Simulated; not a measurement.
# YSb (Fm-3m): further runs

One crystal, YSb, is run at these levels: LDA, PBEsol, RPBE; tasks: relaxation of cell and atoms.

Program: an electronic-structure code. These are calculated values, not measurements. Logs are shortened: lines on timing, memory, paths and dates and some standing lists are left out, and cuts for length are marked.

### 1 Starting point

Symmetry: Fm-3m, No. 225, cubic system. The conventional cell has a = 6.190 Å, b = 6.190 Å, c = 6.190 Å, α = 90.00°, β = 90.00°, γ = 90.00°. Sb (site symmetry m-3m) is surrounded by 6 Y at 3.10 Å. Y (site symmetry m-3m) has 6 Sb at 3.10 Å as nearest neighbours.

### 2 Relaxation of cell and atoms, LDA

File input.yaml:

```yaml
crystal:
  lattice:
    - [0.0, 3.095, 3.095]
    - [3.095, 0.0, 3.095]
    - [3.095, 3.095, 0.0]
  atoms:
    - { symbol: Sb, position: [0.0, 0.0, 0.0] }
    - { symbol: "Y", position: [0.5, 0.5, 0.5] }
hamiltonian:
  xc: lda
  pseudopotentials: { kind: paw }
kpoints:
  mp_grid: { grid: [8, 8, 8] }
scf:
  occupations: { method: fermi_dirac, width: 0.05 }
output:
  forces: true
  stress: true
relax:
  f_tol: 0.01
  max_steps: 40
  cell: { stress_tol: 0.05 }
```

Potentials or basis: built-in PAW.

Launch:

```bash
dft run input.yaml --threads 2 --pin off --max-ram 5632MiB --backend cpu --events-out ev --progress --plain --runs-dir out
```

Output:

```text
Warning: RAYON_NUM_THREADS=2 ignored (pool sized by the plan → 2); use --threads N
Engine: dft, aarch64-unknown-linux-gnu
Pseudopotentials: kind: paw
Pseudopotential: Sb, paw, valence charge 15, recommended cutoff 420 eV (normal), Sb.paw
Pseudopotential: Y, paw, valence charge 11, recommended cutoff 420 eV (normal), Y.paw
Functional definition: SPW92
  exchange = slater_x
  correlation = pw_c
Crystal: 2 atoms, lattice volume = 59.294 Å³
Basis set: ecut = 420 eV, 1139 PW (Γ)
Bands: 17, of which v1, the nominal top of the filled ones, is band 13 counted from 1 (12 counted from 0)
Symmetry: 48 space group operations
Space group: Fm-3m (ITA 225), of the structure as read, at distance tolerance 3.9e-5 Å
k-points: 29 of 512
Non-local potential: Sb, projectors of the file, l = 0: 2, l = 1: 2, l = 2: 2, l = 3: 2
Non-local potential: Y, projectors of the file, l = 0: 3, l = 1: 2, l = 2: 2, l = 3: 1
PAW form: soft (Blöchl's): semilocal exchange-correlation on the pseudo side does not see the compensation charge
PAW frozen core: Sb, regenerated for the run's functional, and the local potential with it (the file was generated under x = pbe(κ = 0.804, μ = 0.2195149727645171), c = pbe(β = 0.06672455060314922))
PAW frozen core: Y, regenerated for the run's functional, and the local potential with it (the file was generated under x = pbe(κ = 0.804, μ = 0.2195149727645171), c = pbe(β = 0.06672455060314922))
PAW one-centre angular grid: Sb, 590 points (default); XC on 64 Gauss nodes
PAW one-centre angular grid: Y, 590 points (default); XC on 64 Gauss nodes
Initial density: superposition of atomic densities (neutral atoms: chi_scale 0, normalization atom), corrected by the library's trained network
Initial wavefunctions: pseudopotential atomic-orbital guess
Functional: x = slater, c = lda
SCF iter   1: F=—  HF=-10083.822188 eV  |F-HF|=—  |Δ(HF+E_count)|=         —  Δρ=5.66e-3  dr2=7.45e-3  ethr=1.77e-3  ⟨swp⟩=6.0  Hψ=2506  notcnv=0
preconditioner: auto → none  [insulator: Δε(μ)=0.229 eV  Ē_g=6.391 eV  σ=0.050 eV  W_gap=0.56  n_scr=14 (ndim 8)  ℏωp=13.6 eV  f_vac=0.000  D(μ)=0.32/eV (n_scr^D=0)  ε∞_Penn≈5.6]
SCF iter   2: F=—  HF=-10083.819182 eV  |F-HF|=—  |Δ(HF+E_count)|=   3.01e-3  Δρ=2.58e-3  dr2=1.42e-3  ethr=2.86e-5  ⟨swp⟩=2.2  Hψ=875  notcnv=0
SCF iter   3: F=—  HF=-10083.819077 eV  |F-HF|=—  |Δ(HF+E_count)|=   1.05e-4  Δρ=7.33e-4  dr2=5.60e-4  ethr=5.45e-6  ⟨swp⟩=2.0  Hψ=868  notcnv=0
SCF iter   4: F=—  HF=-10083.818885 eV  |F-HF|=—  |Δ(HF+E_count)|=   1.92e-4  Δρ=1.71e-4  dr2=9.98e-6  ethr=2.16e-6  ⟨swp⟩=2.0  Hψ=615  notcnv=0
SCF iter   5: F=—  HF=-10083.818884 eV  |F-HF|=—  |Δ(HF+E_count)|=   1.18e-6  Δρ=6.37e-5  dr2=2.04e-6  ethr=3.84e-8  ⟨swp⟩=2.0  Hψ=839  notcnv=0
SCF iter   6: F=-10083.818883 eV  HF=-10083.818883 eV  |F-HF|=2.46e-8  |Δ(HF+E_count)|=   9.64e-7  Δρ=7.66e-6  dr2=2.74e-8  ethr=3.85e-10  ⟨swp⟩=3.1  Hψ=2183  notcnv=0
SCF 1 converged in 6 iterations: F = -10083.818883 eV  dr2 = 2.74e-8
[... 37 lines left out ...]
relax step   4: F+E_penalty+E_count = -10083.86558630 eV  Δ(F+E_penalty+E_count) = -2.957e-4 eV  max|allowed force component| = 4.319e-29 eV/Å  Δτ_max = 0.0000 Å  P = -0.014 GPa  Ω = 55.682 Å³  energy of the carried Pulay correction = +4.135e-4 eV  (4 SCF iters, dr2 threshold 2.00e-7 eV, accepted)
Initial wavefunctions: pseudopotential atomic-orbital guess (no wavefunctions were taken with the density)
iter 1 solved again at ethr=3.31e-7 eV; its pass at ethr=3.10e-3 eV (dr2=8.61e-5 eV) is discarded
SCF iter   1: F=—  HF=-10083.865154 eV  |F-HF|=—  |Δ(HF+E_count)|=         —  Δρ=4.80e-5  dr2=2.22e-7  ethr=3.31e-7  ⟨swp⟩=3.1  Hψ=3785  notcnv=0
preconditioner: auto → Kerker (q_TF=auto, 2.403 Å⁻¹)  [metal: Δε(μ)=0.096 eV  Ē_g=6.623 eV  σ=0.050 eV  W_gap=0.38  n_scr=14 (ndim 8)  ℏωp=14.1 eV  f_vac=0.000  D(μ)=0.38/eV (n_scr^D=0)]
SCF iter   2: F=—  HF=-10083.865155 eV  |F-HF|=—  |Δ(HF+E_count)|=   1.36e-6  Δρ=2.58e-5  dr2=7.95e-8  ethr=8.55e-10  ⟨swp⟩=2.3  Hψ=810  notcnv=0
SCF iter   3: F=—  HF=-10083.865155 eV  |F-HF|=—  |Δ(HF+E_count)|=   1.84e-8  Δρ=2.65e-6  dr2=4.36e-9  ethr=3.06e-10  ⟨swp⟩=2.0  Hψ=794  notcnv=0
SCF iter   4: F=—  HF=-10083.865155 eV  |F-HF|=—  |Δ(HF+E_count)|=  6.93e-10  Δρ=8.23e-7  dr2=4.74e-10  ethr=1.68e-11  ⟨swp⟩=2.1  Hψ=842  notcnv=0
SCF iter   5: F=—  HF=-10083.865155 eV  |F-HF|=—  |Δ(HF+E_count)|=  8.37e-11  Δρ=2.96e-7  dr2=4.22e-11  ethr=1.82e-12  ⟨swp⟩=3.0  Hψ=768  notcnv=0
SCF iter   6: F=-10083.865155 eV  HF=-10083.865155 eV  |F-HF|=1.82e-12  |Δ(HF+E_count)|=  3.64e-12  Δρ=1.43e-7  dr2=7.22e-12  ethr=1.00e-12  ⟨swp⟩=5.7  Hψ=1939  notcnv=0
SCF 5 converged in 6 iterations: F = -10083.865155 eV  dr2 = 7.22e-12
relax step   5: F+E_penalty+E_count = -10083.86515531 eV  Δ(F+E_penalty+E_count) = +4.310e-4 eV  max|allowed force component| = 5.654e-29 eV/Å  Δτ_max = 0.0000 Å  P = -0.013 GPa  Ω = 55.682 Å³  stress off target by 1.31e-2 GPa  SCF on the basis re-selected at this cell (its energy is not comparable with the rows above)  (6 SCF iters)
basis re-selected at this cell: Δ(F+E_penalty+E_count) = +4.310e-4 eV, ΔP = +0.001 GPa vs the last step (what re-selecting the basis moved, of the pressure what is left beyond the Pulay correction that the steps carried, after the strain that the cell walked since its last selection, with what the two solves' SCF thresholds leave and, on support functions, any second-order correction that the steps lacked; it is no measure of the basis error at this ecutwfc). This SCF's stress stands 1.31e-2 GPa from its target on what of the cell is left free (relax.cell.stress_tol is 5.00e-2 GPa) and its largest allowed force component is 5.65e-29 eV/Å (relax.f_tol is 1.00e-2 eV/Å): within both
SCF converged after 6 iterations
Free energy (F): -10083.865155 eV
Harris-Foulkes:  -10083.865155 eV  (|F-HF|=1.82e-12)
Internal energy: -10083.862089 eV  (E = F + TS)
E sigma→0 (E₀):  -10083.863622 eV
Entropy (-TS):   -0.003066 eV (-1.533 meV/atom)
Fermi energy:    10.542693 eV
--- Per-component energies (eV) ---
  E_band       = -255.744917
  E_kinetic    = 517.226544
  E_local      = -2154.720303  (includes V_loc(G=0)·N_el)
  E_nonlocal   = 421.376355
  E_hartree    = 906.958262
  E_xc         = -311.472241
  E_vxc        = -298.401276  (∫ρ·V_xc dr)
  E_paw        = -7152.765649  (= ΣΔE_a)
  E_vpaw       = -555.142713  (= ΣTr[D̂ρ^β])
  E_aug_tail   = -0.000001  (compensation charges beyond the density's cutoff)
  E_ewald      = -2311.353465
  E_core_change = 0.888409  (= ΣΔE_core)
  E_smearing   = -0.003066  (= −TS)
  E_closure    = -0.000000  (closes the sum)
  Σ components = -10083.865155   (vs F -10083.865155, Δ=0.00e0)
--- Forces (eV/Å), atoms counted from 1 ---
  atom   1  Sb    -0.00000000     0.00000000     0.00000000
  atom   2  Y      0.00000000    -0.00000000    -0.00000000
  max |Σ_I F_I| component: 1.06e-28 eV/Å
--- Stress (GPa, compression-positive) ---
       -0.013080      -0.000000      -0.000000
       -0.000000      -0.013080      -0.000000
       -0.000000      -0.000000      -0.013080
  P = ⅓ Tr σ = -0.0131 GPa (-0.131 kbar)
--- Relaxed structure (4 steps of the walk, 4 accepted, 1 SCFs on fresh bases) ---
  F+E_penalty+E_count = -10083.86515531 eV   max|allowed force component| = 5.654e-29 eV/Å   (the final SCF, on the basis selected at the relaxed cell)
  cell:  # Å, volume = 55.6823 Å³
    - [1.1066736453144784e-34, 3.0308364778596757, 3.0308364778596757]
    - [3.0308364778596757, 1.2738429948485886e-34, 3.0308364778596757]
    - [3.0308364778596757, 3.0308364778596757, 3.144822445097405e-34]
  atoms:
    - { symbol: Sb, position: [5.80786628355958e-34, -7.467256650290668e-34, -4.148475916828538e-34] }
    - { symbol: Y, position: [0.49999999999999994, 0.49999999999999994, 0.49999999999999994] }
```

It took 3.2 s on 2 threads of Arm Neoverse V2, shared host; peak memory 0.33 GiB.

Results:

- Free energy: -10083.8652 eV
- Relaxed volume: 27.84 Å³/atom
- Relaxed cell: a = 4.286 Å, b = 4.286 Å, c = 4.286 Å, α = 60.00°, β = 60.00°, γ = 60.00°
- Space group after relaxing (to 0.05 Å): Fm-3m (No. 225)
- Energy gained by relaxing: 23.1 meV/atom
- Ionic steps: 5
- Pressure after relaxing: 0.0 GPa

Step by step:
```
step  energy change (eV)  largest force (eV/Å)  volume (Å³)
   1              0.0000                0.0000        59.29
   2             -0.0153                0.0000        52.94
   3             -0.0464                0.0000        55.93
   4             -0.0467                0.0000        55.68
   5             -0.0463                0.0000        55.68
```

Final structure:
```yaml
crystal:
  lattice:
    - [0.00000, 3.03084, 3.03084]
    - [3.03084, 0.00000, 3.03084]
    - [3.03084, 3.03084, 0.00000]
  atoms:
    - { symbol: Sb, position: [0.00000, 0.00000, 0.00000] }
    - { symbol: Y, position: [0.50000, 0.50000, 0.50000] }
```

Caveat: the plane-wave basis is chosen anew once the cell has moved, so the energies of steps on either side of that aren't comparable; the PAW data sets come from PBE, with cores solved anew for the run's functional, which leaves a small shift of forces and pressure. Zero-point motion and thermal expansion aren't in these numbers.

### 3 Relaxation of cell and atoms, PBEsol

Edit input.yaml of step 2 so:

```diff
@@ -9,3 +9,3 @@
 hamiltonian:
-  xc: lda
+  xc: pbesol
   pseudopotentials: { kind: paw }
```

Potentials or basis: built-in PAW.

Launch:

```bash
dft run input.yaml --threads 2 --pin off --max-ram 5632MiB --backend cpu --events-out ev --progress --plain --runs-dir out
```

Wall time 3.9 s (2 threads of Arm Neoverse V2, shared host); peak memory 0.34 GiB.

It converged, with:

```
Free energy                            : -10205.5791 eV
Relaxed volume                         : 28.63 Å³/atom
Relaxed cell                           : a = 4.326 Å, b = 4.326 Å, c = 4.326 Å, α = 60.00°, β = 60.00°, γ = 60.00°
Space group after relaxing (to 0.05 Å) : Fm-3m (No. 225)
Energy gained by relaxing              : 7.0 meV/atom
Ionic steps                            : 5
Pressure after relaxing                : 0.0 GPa
```

The path:
```csv
step,energy change (eV),largest force (eV/Å),volume (Å³)
1,0.0000,0.0000,59.29
2,-0.0058,0.0000,55.73
3,-0.0143,0.0000,57.33
4,-0.0143,0.0000,57.25
5,-0.0141,0.0000,57.25
```

Final structure:
```
Sb Y
1.0
     0.00000    3.05910    3.05910
     3.05910    0.00000    3.05910
     3.05910    3.05910    0.00000
Sb Y
1 1
Direct
  0.00000 0.00000 0.00000
  0.50000 0.50000 0.50000
```

Caveat: the plane-wave basis is chosen anew once the cell has moved, so the energies of steps on either side of that aren't comparable; the PAW data sets come from PBE, with cores solved anew for the run's functional, which leaves a small shift of forces and pressure. The run has no spin-orbit coupling, so splittings on Sb are missing.

### 4 Relaxation of cell and atoms, RPBE

Edit input.yaml of step 3 so:

```diff
@@ -9,3 +9,3 @@
 hamiltonian:
-  xc: pbesol
+  xc: rpbe
   pseudopotentials: { kind: paw }
```

Launch:

```bash
dft run input.yaml --threads 2 --pin off --max-ram 5632MiB --backend cpu --events-out ev --progress --plain --runs-dir out
```

Wall time 3.8 s (2 threads of Arm Neoverse V2, shared host); peak memory 0.34 GiB.

It converged, with:

```
Free energy                            : -10350.9792 eV
Relaxed volume                         : 30.71 Å³/atom
Relaxed cell                           : a = 4.429 Å, b = 4.429 Å, c = 4.429 Å, α = 60.00°, β = 60.00°, γ = 60.00°
Space group after relaxing (to 0.05 Å) : Fm-3m (No. 225)
Energy gained by relaxing              : 6.8 meV/atom
Ionic steps                            : 5
Pressure after relaxing                : 0.0 GPa
```

The path:
```tsv
step	energy change (eV)	largest force (eV/Å)	volume (Å³)
1	0.0000	0.0000	59.29
2	-0.0066	0.0000	62.96
3	-0.0133	0.0000	61.50
4	-0.0134	0.0000	61.42
5	-0.0136	0.0000	61.42
```

Final structure:
```cif
data_structure
_symmetry_space_group_name_H-M 'P 1'
_symmetry_Int_Tables_number 1
_cell_length_a 4.4286
_cell_length_b 4.4286
_cell_length_c 4.4286
_cell_angle_alpha 60.000
_cell_angle_beta 60.000
_cell_angle_gamma 60.000
_cell_volume 61.42
loop_
_atom_site_label
_atom_site_type_symbol
_atom_site_fract_x
_atom_site_fract_y
_atom_site_fract_z
_atom_site_occupancy
Sb1 Sb 0.00000 0.00000 0.00000 1
Y1 Y 0.50000 0.50000 0.50000 1
```

Caveat: the plane-wave basis is chosen anew once the cell has moved, so the energies of steps on either side of that aren't comparable; the PAW data sets come from PBE, with cores solved anew for the run's functional, which leaves a small shift of forces and pressure. Zero-point motion and thermal expansion aren't in these numbers.

### 5 Overview

| level | pressure (GPa) | relaxed volume (Å³/atom) |
| --- | --- | --- |
| LDA | 0.0 | 27.84 |
| PBEsol | 0.0 | 28.63 |
| RPBE | 0.0 | 30.71 |

Alike in all rows: task relaxation of cell and atoms; potentials or basis built-in PAW; no spin polarisation; cell relaxed; k mesh 8 × 8 × 8; cutoff (eV) 420; smearing fermi-dirac 0.05 eV.

Caveats: the plane-wave basis is chosen anew once the cell has moved, so the energies of steps on either side of that aren't comparable; the PAW data sets come from PBE, with cores solved anew for the run's functional, which leaves a small shift of forces and pressure.

Absolute energies hang on the potentials; compare differences alone.
